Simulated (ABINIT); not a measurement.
The system is MnPt.

```xyz
2
Lattice="2.8300 0.0000 0.0000 0.0000 2.8300 0.0000 0.0000 0.0000 3.6600" Properties=species:S:1:pos:R:3 pbc="T T T"
Pt    1.4150    1.4150    1.8300
Mn    0.0000    0.0000    0.0000
```

Base run:

```yaml
Program: ABINIT 10.8.3 (patched build)
Functional: PBE
Potentials_or_basis: PseudoDojo NC SR PBE v0.4.1 standard
Cutoff: 1306 eV
k_mesh: 7 × 7 × 6
Occupations: fermi-dirac, width 0.05 eV
Spin: collinear spin, ferromagnetic start
Starting_moments: "[0.0, 4.0] μB"
```

Its results: band gap on the k mesh none (metal or under the smearing width); pressure 6.3 GPa; net moment 4.33 μB per cell; site moments Pt +0.39; Mn +3.67 μB.

Problem. The run is repeated on the same cell with these changes: potentials or basis from PseudoDojo NC SR PBE v0.4.1 standard to SG15 NC PBE v1.2; cutoff from 1306 eV to 952 eV. What comes out?

Solution. Band gap on the k mesh none (metal or under the smearing width); pressure 7.4 GPa; net moment 4.37 μB per cell; site moments Pt +0.40; Mn +3.70 μB.

Of two timed runs behind this (PBE single point; inputs of 2 atoms), the shorter needed 2.6 min of wall time and the longer 3.7 min, on one thread of Arm Neoverse V2. Launch command: `abinit run.abi > log 2>&1`. The hosts were shared with other jobs.
